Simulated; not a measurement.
**What is wrong with this input? (ZrCl₂)**

The input below was meant for crystalline ZrCl₂, with PBE, plane waves and PAW.

```yaml
crystal:
  lattice:
    - [0.8948385458, 0.5166352753, 3.41848342]
    - [-0.8948385458, 0.5166352753, 3.41848342]
    - [0.0, -1.0332705506, 3.41848342]
  atoms:
    - { symbol: Zr, position: [0.0, 0.0, 0.0] }
    - { symbol: Cl, position: [0.579, 0.579, 0.579] }
    - { symbol: Cl, position: [0.754, 0.754, 0.754] }
basis:
  ecutwfc: 420
kpoints:
  mp_grid: { grid: [9, 9, 9] }
hamiltonian:
  xc: pbe
scf:
  occupations: { method: gaussian, width: 0.1 }
output:
  forces: true
  stress: true
  eigenvalues: true
```

Output, shortened (HF is the Harris–Foulkes energy, dr2 the density residual in eV):

```text
Pseudopotential: Zr, paw, valence charge 12, recommended cutoff 420 eV (normal)
Pseudopotential: Cl, paw, valence charge 7, recommended cutoff 420 eV (normal)
Crystal: 3 atoms, lattice volume = 9.482 Å³
Basis set: ecut = 420 eV, 167 PW (Γ), FFT grids on a1−a3, a2−a3, a3, exchange–correlation on 30×30×48 points (8 copies of the dense FFT grid, shifted against one another)
Bands: 17, of which v1, the nominal top of the filled ones, is band 13 counted from 1 (12 counted from 0)
Symmetry: 6 space group operations
Space group: R3m (ITA 160), of the structure as read, at distance tolerance 2.1e-5 Å
k-points: 85 of 729 (time reversal used)
Initial density: superposition of atomic densities, corrected by the library's trained network
SCF iter   1: HF=-6987.277033 eV  Δρ=3.83e0  dr2=3.37e3
SCF iter   2: HF=-6230.964456 eV  Δρ=2.80e0  dr2=3.67e2
SCF iter   3: HF=-6135.981914 eV  Δρ=7.57e-1  dr2=9.62e1
SCF iter   4: HF=-6113.761792 eV  Δρ=2.35e-1  dr2=9.25e0
   ...
SCF iter   8: HF=-6111.380776 eV  Δρ=6.98e-4  dr2=1.82e-5
SCF iter   9: HF=-6111.380880 eV  Δρ=1.05e-4  dr2=3.26e-7
SCF iter  10: F=-6111.380880 eV  HF=-6111.380880 eV  Δρ=1.49e-5  dr2=9.05e-9
SCF 1 converged in 10 iterations: F = -6111.380880 eV  dr2 = 9.05e-9
SCF converged after 10 iterations
Free energy (F): -6111.380880 eV
E sigma→0 (E₀):  -6111.379181 eV
Entropy (-TS):   -0.003399 eV (-1.133 meV/atom)
Fermi energy:    74.322727 eV
--- Forces (eV/Å), atoms counted from 1 ---
  atom   1  Zr    -0.00000000    -0.00000000    -2.05206299
  atom   2  Cl    -0.00000000    -0.00000000  -185.24910553
  atom   3  Cl     0.00000000     0.00000000   187.30165108
--- Stress (GPa, compression-positive) ---
     6645.259791       0.000000       0.000000
        0.000000    6645.259791       0.000000
        0.000000       0.000000    6938.616452
  P = ⅓ Tr σ = 6743.0453 GPa (67430.453 kbar)
```

Question: The run finished without an error. What is wrong all the same?

Answer: The fault is lattice vectors converted from bohr twice. Every length is 0.529 of its true value, so the cell is crushed to 15 % of its volume. The cure is the vectors in angstrom.

Mended input, as a difference (which also takes the smearing of the reference run):

```diff
 crystal:
   lattice:
-    - [0.8948385458, 0.5166352753, 3.41848342]
-    - [-0.8948385458, 0.5166352753, 3.41848342]
-    - [0.0, -1.0332705506, 3.41848342]
+    - [1.6910004513, 0.9762995657, 6.46]
+    - [-1.6910004513, 0.9762995657, 6.46]
+    - [0.0, -1.9525991315, 6.46]
 scf:
-  occupations: { method: gaussian, width: 0.1 }
+  occupations: { method: gaussian, width: 0.02 }
```

Result of the mended run: a pressure of 2.82 GPa, a gap on the mesh of 0.88 eV. The faulty run's energy lay 78.81 eV per atom higher.

Time and hardware: of two timed runs behind this (PBE single point; inputs of 3 atoms), the shorter needed 6.4 s of wall time and the longer 9.8 s, on 2 threads (processor not recorded). The program was a development build.
